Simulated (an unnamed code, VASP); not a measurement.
# Two plane-wave programs on TiS

Contents of INCAR:

```
PREC = Accurate ; ENCUT = 520
EDIFF = 1E-7 ; ISMEAR = -1
SIGMA = 0.05 ; LREAL = False
LASPH = True ; NELM = 100
ALGO = Normal ; ISIF = 2
LWAVE = False ; LCHARG = False
GGA = PE ; NBANDS = 16
```

KPOINTS

```
regular mesh
0
Gamma
  9 9 8
```

File POSCAR:

```
TiS
1.0
    3.3101648012      0.0000000000      0.0000000000
   -1.6550824006      2.8666868085      0.0000000000
    0.0000000000      0.0000000000      3.2593967294
Ti S
1 1
Direct
    0.6666666667      0.3333333333      0.0000000000
    0.0000000000      0.0000000000      0.5000000000
```

File input.yaml:

```yaml
crystal:
  lattice:
    - [3.3101648012, 0.0, 0.0]
    - [-1.6550824006, 2.8666868085, 0.0]
    - [0.0, 0.0, 3.2593967294]
  atoms:
    - { symbol: Ti, position: [0.6666666667, 0.3333333333, 0.0] }
    - { symbol: S, position: [0.0, 0.0, 0.5] }
hamiltonian:
  xc: pbe
  pseudopotentials: { kind: paw }
kpoints:
  mp_grid: { grid: [9, 9, 8] }
scf:
  occupations: { method: fermi_dirac, width: 0.05 }
output:
  forces: true
  stress: true
  eigenvalues: true
  write_density: true
  write_potential: true
  elf: true
  volumetric_format: npy
```

Change from the starting cell: volume scaled by 1.04.

Alike in both runs: task single point; functional PBE; k mesh 9 × 9 × 8; occupations fermi-dirac, width 0.05 eV; no spin polarisation.

|  | VASP | unnamed code |
| --- | --- | --- |
| version | VASP 6.6.1 | unnamed code |
| potentials or method | VASP PAW PBE potentials, release 64 (Ti_sv, S) | unnamed-code PAW |
| plane-wave cutoff (eV) | 520 | 420 |
| valence electrons in the cell | 18 | 18 |

VASP gave:

| Quantity | Value |
| --- | --- |
| gap on the k mesh at the Fermi level (eV) | none |
| pressure (GPa) | -4.9 |
| largest component of the traceless stress (GPa) | 0.91 |

**Question.** Which values does the unnamed code return?

**Answer.** gap on the k mesh at the Fermi level (eV): none; pressure (GPa): -5.0; largest component of the traceless stress (GPa): 0.95.

A gap of «none» marks a metal or a gap that the smearing closes. With one functional, cell and mesh, what is left measures potentials, basis and numerics.

How long it took:

- unnamed code: 2.2 s of wall time on 1 thread of an Intel Xeon at 2.3 GHz, started by `dft run input.yaml --threads 1 --pin off --max-ram 3584MiB --backend cpu --events-out ev --progress --plain --runs-dir out`.

Each time is that of a single run on a host shared with other jobs, which can slow it. A run may also have computed things that aren't shown. The unnamed code was a development build. These times show the scale of the cost.
